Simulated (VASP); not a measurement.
A calculation with VASP 6.6.1 of Nb4N3 (native input, structure from a POSCAR):

INCAR

```
SYSTEM = Nb4N3
PREC = Accurate ; ENCUT = 520
EDIFF = 1E-6 ; ISMEAR = 0
SIGMA = 0.02 ; LREAL = .FALSE.
LASPH = .TRUE. ; NELM = 100
ALGO = Normal ; ISIF = 2
LWAVE = .FALSE. ; LCHARG = .FALSE.
GGA = CA
```

The input KPOINTS:

```
regular mesh
0
G
  9 9 9
  0 0 0
```

Contents of POSCAR:

```
Nb4N3
1.0
   -2.2146050000      2.2146050000      4.3559040000
    2.2146050000     -2.2146050000      4.3559040000
    2.2146050000      2.2146050000     -4.3559040000
Nb N
4 3
Cartesian
    0.0000000000      2.2146050000      0.0000000000
    0.0000000000      0.0000000000      2.2117363914
    0.0000000000      0.0000000000      6.5000716086
    2.2146050000      0.0000000000      0.0000000000
    0.0000000000      0.0000000000      0.0000000000
    0.0000000000      2.2146050000      2.1779520000
    2.2146050000      0.0000000000      2.1779520000
```

Potentials or basis: VASP PAW LDA potentials, release 54 (Nb_sv, N).

Launch:

```bash
$ cat potpaw_LDA.54/Nb_sv/POTCAR potpaw_LDA.54/N/POTCAR > POTCAR
$ mpirun -np 1 vasp_std > vasp.out
```

The cell comes from a database or a generator and needn't be the stable form of this composition.

Problem. Write the same calculation in another form: ASE script, structure typed inline.

Solution. As run:

run.py

```python
from ase import Atoms
from ase.calculators.vasp import Vasp
from ase.dft.bandgap import bandgap

atoms = Atoms(
    ['Nb', 'Nb', 'Nb', 'Nb', 'N', 'N', 'N'],
    cell=[[-2.214605, 2.214605, 4.355904], [2.214605, -2.214605, 4.355904], [2.214605, 2.214605, -4.355904]],
    scaled_positions=[[0.5, 0.0, 0.5], [0.253878, 0.253878, 0.0], [0.746122, 0.746122, 0.0], [0.0, 0.5, 0.5], [0.0, 0.0, 0.0], [0.75, 0.25, 0.5], [0.25, 0.75, 0.5]],
    pbc=True,
)
calc = Vasp(
    directory='calc',
    xc='lda',
    pp='LDA',
    setups='recommended',
    pp_version='54',
    prec='Accurate',
    encut=520,
    ediff=1e-06,
    ismear=0,
    sigma=0.02,
    lreal=False,
    lasph=True,
    nelm=60,
    algo='Normal',
    isif=2,
    lwave=False,
    lcharg=False,
    kpts=[9, 9, 9],
    gamma=True,
    nbands=42,
)
atoms.calc = calc

print('energy (eV):', atoms.get_potential_energy())
print('free energy (eV):', atoms.get_potential_energy(force_consistent=True))
print('forces (eV/A):')
print(atoms.get_forces())
print('stress (eV/A^3, Voigt):', atoms.get_stress())
print('Fermi level (eV):', calc.get_fermi_level())
gap, top, bottom = bandgap(calc)
print('band gap (eV):', gap, 'from (spin, k, band)', top, 'to', bottom)
```

Potentials or basis: VASP PAW LDA potentials, release 54 (Nb_sv, N).

Command:

```console
$ python run.py
```

Both were run:

|  | native input, structure from a POSCAR | ASE script, structure typed inline |
| --- | --- | --- |
| Pressure | -17.8 GPa | -17.8 GPa |
| Largest force | 0.261 eV/Å | 0.261 eV/Å |
| Band gap on the k mesh | none (metal or under the smearing width) | none (metal or under the smearing width) |

Keys that steer only the numerical path or the files written may differ.

Caveat: so large a pressure means that the cell lies far from this level's equilibrium, or that cutoff or potentials fall short.

Timing: of two timed runs behind this (LDA single point; inputs of 7 atoms), the shorter needed 5.3 min of wall time and the longer 5.5 min, on one MPI rank of Intel Xeon Platinum 8259CL (Skylake/Cascade Lake). The hosts were shared with other jobs.
